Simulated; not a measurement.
**ZrIr3 under strains and displacements**

Theory: DFT PBE, scalar-relativistic, plane waves, PAW.

Cutoff 420 eV; k points 10×10×10 on the computed 4-atom cell (Γ-centred); Gaussian smearing, width 0.10 eV; no spin polarisation.

Reference cell:

```yaml
crystal:
  lattice:
    - [3.94000, 0.00000, 0.00000]
    - [0.00000, 3.94000, 0.00000]
    - [0.00000, 0.00000, 3.94000]
  atoms:
    - { symbol: Zr, position: [0.00000, 0.00000, 0.00000] }
    - { symbol: Ir, position: [0.00000, 0.50000, 0.50000] }
    - { symbol: Ir, position: [0.50000, 0.00000, 0.50000] }
    - { symbol: Ir, position: [0.50000, 0.50000, 0.00000] }
```

Each variant moves atoms of this cell by the vectors given, if any (Å), and then applies a symmetric strain (tensor components, Cartesian axes). The reference cell isn't relaxed at this level. Energies are per atom at zero smearing, counted from the lowest variant. Pressure is positive in compression.

1. strain (xx yy zz yz xz xy, %) 3.29 4.15 3.93 0.35 0.18 0.45; moves: Zr1 (0.087, -0.022, -0.003); Ir2 (-0.015, -0.002, -0.014); Ir3 (-0.017, -0.022, 0.008); Ir4 (-0.055, 0.046, 0.009)
2. strain (xx yy zz yz xz xy, %) 0.33 0.33 0.33 0.00 0.00 0.00
3. strain (xx yy zz yz xz xy, %) 4.81 4.81 4.81 0.00 0.00 0.00
4. strain (xx yy zz yz xz xy, %) -2.79 -2.79 -2.79 0.00 0.00 0.00

| result | ΔE (meV/atom) | P (GPa) | largest force (eV/Å) |
| --- | --- | --- | --- |
| A | 0.0 | 5.07 | 0.00 |
| B | 148.4 | -23.23 | 0.00 |
| C | 102.8 | -17.32 | 0.99 |
| D | 182.9 | 39.81 | 0.00 |

Problem. Which variant gave which result?

Solution. A is 2, B is 3, C is 1, D is 4. The pressure falls as the cell grows: from the smallest volume to the largest the variants are 4, 2, 1, 3.

Spin–orbit coupling is left out, which can shift energies with elements as heavy as these.

Timing: 4 timed runs behind this (PBE single point; inputs of 4 atoms) took 5.1 s to 2 min of wall time each, on one thread (processor not recorded). The program was a development build.
